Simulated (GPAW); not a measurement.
Runs of GPAW 26.7.0 on CrN. Symmetry: P-6m2, No. 187, hexagonal system. The conventional cell has a = 2.672 Å, b = 2.672 Å, c = 2.579 Å, α = 90.00°, β = 90.00°, γ = 120.00°. Around Cr (site symmetry -6m2) lie 6 N at 2.01 Å. Around N (site symmetry -6m2) lie 6 Cr at 2.01 Å. The cell comes from a database or a generator and needn't be the stable form of this composition.

| task | level | potentials or basis | U | cell | k mesh | cutoff (eV) | maxiter | convergence | data set | optimizer | fmax | gap on the mesh (eV) | pressure (GPa) | moment (μB) | V0 of scaled cells (Å³/atom) | B0 (GPa) |
| --- | --- | --- | --- | --- | --- | --- | --- | --- | --- | --- | --- | --- | --- | --- | --- | --- |
| single point | LDA+U | the program's PAW data sets (release 1.2.1) made for this functional, other valence, pw | Cr d U = 4.5 eV | as given | 9 × 9 × 8 | 600 | 120 | default | Cr 14 | - | - | none | 48.1 | 2.96 | - | - |
| relaxation of cell and atoms | r2SCAN+D4 | GPAW PAW data sets (gpaw-data 1.2.1), pw | - | relaxed | 8 × 8 × 7 | 800 | 150 | - | - | LBFGS | 0.01 eV/Å | none | 0.0 | 0.12 | - | - |
| equation of state | PBEsol | PAW data sets generated in the run's folder for this functional, pw | - | as given | 11 × 11 × 10 | 800 | 150 | - | - | - | - | - | - | - | 7.93 | 394 |
| band structure | r2SCAN | GPAW PAW data sets (gpaw-data 1.2.1), pw | - | as given | 8 × 8 × 8 | 800 | 150 | - | - | - | - | - | 2.0 | (b) | - | - |
| equation of state | LDA | the program's PAW data sets (release 1.2.1) made for this functional, pw | - | as given | 9 × 9 × 8 | 800 | 150 | - | - | - | - | - | - | - | (a) | 429 |

Alike in all rows: spin collinear, ferromagnetic start; smearing fermi-dirac 0.05 eV.

Problem. Estimate the missing entries.

Solution. (a) 7.69; (b) 0.51.

Caveats: a cell with one magnetic atom can't hold antiferromagnetic order, which such compounds often take (some runs); the PAW data sets were made with another functional, which shifts forces and pressure a little (some runs); the cell was scaled at fixed shape and fractional positions, which overstates the stiffness of a crystal with free parameters, most of all of layers and chains (some runs); the cutoff is short for stress and forces, so pressures can be off by a GPa or more (some runs); the pressure on the cell as given is tens of GPa (some runs); each step starts from the last one's moments, so a moment once lost doesn't come back (some runs); the real-space grid changes only in steps as the cell moves (some runs).

A k mesh can miss the band edges.

A gap of «none» marks a metal or a gap under the smearing width.

Not every run made on this cell is shown here.

Wall-clock times with 2 atoms in the input, where recorded: LDA+U single point, 28 s; r2SCAN band structure, 3.1 min; LDA equation of state, 5 min; PBEsol equation of state, 7.3 min. They ran on one thread of Arm Neoverse V1 or Arm Neoverse V2. The times give a sense of scale, and aren't a controlled comparison. The hosts were shared with other jobs.
